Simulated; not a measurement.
ScCuS₂ (started from an entry of an open crystallographic database) was relaxed with 5 functionals, cell and atoms free, the symmetry of the start kept (meshes: PBE 12×12×4, r2SCAN 12×12×4, PBEsol 12×12×4, LDA 12×12×4, HSE06 6×6×4). The values are computed, spin-unpolarised, and not measurements.

The HSE06 result:
```
CELL_PARAMETERS angstrom
3.74227 0.00000 0.00000
-1.87113 3.24090 0.00000
0.00000 0.00000 6.07324
ATOMIC_POSITIONS crystal
Sc 0.00000 0.00000 0.00095
Cu 0.33333 0.66667 0.40691
S 0.33333 0.66667 0.78188
S 0.66667 0.33333 0.25307
```

Space group P3m1 (No. 156), trigonal; conventional cell a = 3.742 Å, c = 6.073 Å, 18.41 Å³ an atom. Sc is surrounded by 6 S at 2.54–2.65 Å; Cu is surrounded by 4 S at 2.28–2.35 Å; S is surrounded by 1 Cu at 2.28 Å and 3 Sc at 2.54 Å; S is surrounded by 3 Cu at 2.35 Å and 3 Sc at 2.65 Å.

Q: What lattice does PBE give?

A: a = 3.754 Å, c = 6.017 Å; the volume differs by -0.3 % from HSE06's. Sc is surrounded by 6 S at 2.55–2.67 Å; Cu is surrounded by 4 S at 2.28–2.32 Å; S is surrounded by 1 Cu at 2.28 Å and 3 Sc at 2.55 Å (further sites aren't listed).

Q: How does the cell change with LDA?

A: a = 3.662 Å, c = 5.841 Å; the volume differs by -7.9 % from HSE06's. Sc is surrounded by 6 S at 2.51–2.61 Å; Cu is surrounded by 4 S at 2.22–2.24 Å; S is surrounded by 1 Cu at 2.22 Å and 3 Sc at 2.51 Å (further sites aren't listed).

Q: Held at the r2SCAN cell, what mean stress do LDA and PBE find, and does its sign point to their own minimum?

A: Yes. LDA -5.84 GPa, and its relaxed volume is -6.3 % from r2SCAN's; PBE +1.22 GPa, and its relaxed volume is +1.4 % from r2SCAN's. Compression counts positive, so a positive stress asks for a larger cell.

Wall times with 4 atoms in the input: LDA single point, 4 s; PBE band structure, 5.8 s; PBEsol relaxation, 20 s; PBE relaxation, 21 s; LDA relaxation, 24 s; r2SCAN relaxation, 40 s; HSE06 relaxation, 4.8 min. They ran on 2 threads (processor not recorded). Launch command: `dft run input.yaml --threads 2 --pin off --max-ram 2211MiB --backend cpu --events-out ev --progress --plain --runs-dir out`. The times give a sense of scale, and aren't a controlled comparison. The program was a development build.
